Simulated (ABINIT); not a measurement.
Crystal: LaP.

```
La P
1.0
     0.00000    3.01250    3.01250
     3.01250    0.00000    3.01250
     3.01250    3.01250    0.00000
La P
1 1
Direct
  0.00000 0.00000 0.00000
  0.50000 0.50000 0.50000
```

Program: ABINIT 10.8.3 (patched build). Alike in all runs: no spin polarisation; cell as given; smearing fermi-dirac 0.05 eV. Hardware: 1 thread of Arm Neoverse V1 (shared host).

**Question.** Order these runs on this cell by their wall time, lowest first.
A. task single point; level PBE; potentials or basis JTH PAW PBE v2.0; k mesh 5 × 5 × 5; cutoff (eV) 680; fine-grid cutoff 1278.94 eV; mesh quality coarse
B. task band structure; level LDA; potentials or basis JTH PAW LDA v2.0; k mesh 8 × 8 × 8; cutoff (eV) 680; fine-grid cutoff 1278.94 eV; mesh quality not flagged
C. task single point; level r2SCAN; potentials or basis JTH PAW PBE v2.0; k mesh 5 × 5 × 5; cutoff (eV) 816; fine-grid cutoff 1414.99 eV; mesh quality not flagged

**Answer.** A (16 s), C (52 s), B (140 s).

Caveats: some runs use coarse meshes.
